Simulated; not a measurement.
Lattice dynamics at Γ of YOF (P4/nmm)

Perturbation theory with PBEsol in a plane-wave code on the PBEsol cell, ground state and force constants on a 6×6×4 mesh. Calculated for a static, non-magnetic cell.

It is tetragonal, P4/nmm (No. 129); conventional cell a = 3.811 Å, c = 5.422 Å, 13.12 Å³ an atom. Y has 4 O at 2.22 Å and 4 F at 2.47 Å; O has 4 Y at 2.22 Å; F has 4 Y at 2.47 Å.

```yaml
crystal:
  lattice:
    - [3.81089, 0.00000, 0.00000]
    - [0.00000, 3.81089, 0.00000]
    - [0.00000, 0.00000, 5.42178]
  atoms:
    - { symbol: Y, position: [0.50000, 0.00000, 0.71134] }
    - { symbol: Y, position: [0.00000, 0.50000, 0.28866] }
    - { symbol: O, position: [0.00000, 0.00000, 0.50000] }
    - { symbol: O, position: [0.50000, 0.50000, 0.50000] }
    - { symbol: F, position: [0.50000, 0.50000, 0.00000] }
    - { symbol: F, position: [0.00000, 0.00000, 0.00000] }
```

Optical modes without the longitudinal term:
```csv
ω (cm⁻¹),degeneracy,"IR intensity, summed over the level ((D/Å)²/amu)"
131,2,10.19
158,2,0.00
161,1,0.00
261,1,15.95
288,1,0.00
301,2,0.00
362,2,53.88
419,1,0.00
534,2,0.00
541,1,3.86
```

All optical modes at Γ are real, from 131 to 541 cm⁻¹ without the longitudinal term; this says nothing of other wave vectors. With the long-range field the highest mode reaches 598 cm⁻¹. Of the real levels 4 are infrared active, the strongest at 362 cm⁻¹.

ε∞: 3.62 along x and y, 3.13 along z. With the ions relaxed, ε⁰ is 17.2 along x and y, 9.8 along z. Born charges, averaged over directions: Y +3.70, O -2.31, F -1.38 e.

For comparison, on the r2SCAN cell the mean ε∞ is 3.21 with r2SCAN (ground state on 6×6×4; least gap 5.59 eV in its run on 6×6×6 and the special points).

Cost: 7 timed runs behind this needed 1.7 to 24 s of wall time each (median 6.4 s), on 4 threads of AMD EPYC 9R45 (Zen 5). Of these: PBE band structure (6 atoms), 1.7 s; r2SCAN single point (6 atoms), 2.6 s; PBE relaxation (6 atoms), 5.9 s; PBEsol relaxation (6 atoms), 6.4 s; r2SCAN relaxation (6 atoms), 9.9 s; PBEsol phonon run, 24 s. Each time covers all that its run computed. The hosts were shared, so the times are rough. The program was a development build.
